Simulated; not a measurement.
**Random displacements in ZnSe**

The calculation used an electronic-structure code, DFT r2SCAN, scalar-relativistic, plane waves, PAW. Settings: plane waves to 500 eV, k-mesh 6×6×6 (Γ-centred), Gaussian smearing 0.05 eV. No spin polarisation. Energies are free energies at this smearing, counted from the undisturbed cell; pressure is positive in compression.

Zero of the scan (as given, not relaxed at this level):

```
Zn Se
1.0
     5.66760    0.00000    0.00000
     0.00000   -5.66760    0.00000
     0.00000    0.00000   -5.66760
Zn Se
4 4
Direct
  0.00000 0.50000 0.50000
  0.50000 0.00000 0.50000
  0.50000 0.50000 0.00000
  0.00000 0.00000 0.00000
  0.75000 0.75000 0.75000
  0.25000 0.25000 0.75000
  0.25000 0.75000 0.25000
  0.75000 0.25000 0.25000
```

The atoms are displaced (Å, in the unstrained cell):

```tsv
atom	ux	uy	uz
Zn1	-0.181	0.074	-0.090
Zn2	0.087	0.035	-0.005
Zn3	-0.061	-0.397	0.164
Zn4	-0.066	0.011	0.069
Se5	-0.010	0.036	-0.228
Se6	0.001	0.351	-0.001
Se7	0.043	-0.199	-0.260
Se8	0.188	0.088	0.351
```

The cell is not strained.

Question: What are the energy change, the stress and the forces?

Answer: ΔE = 395.6 meV/atom; stress (xx, yy, zz, yz, xz, xy; compression positive) (8.08, 4.76, 4.23, 1.83, 4.21, -2.67) GPa; gap on the mesh 1.50 eV.
```csv
atom,Fx (eV/Å),Fy,Fz
Zn1,0.80,0.56,0.51
Zn2,1.75,-1.02,-0.07
Zn3,-3.86,3.22,-3.21
Zn4,2.35,1.80,0.10
Se5,2.82,-1.25,4.04
Se6,0.51,-2.85,0.28
Se7,-1.40,2.52,1.95
Se8,-2.97,-2.98,-3.59
```

Cost: 1 run of about 8.7 core-minutes, on Intel Xeon Processor @ 2.50GHz (Skylake/Cascade Lake) (shared hosts).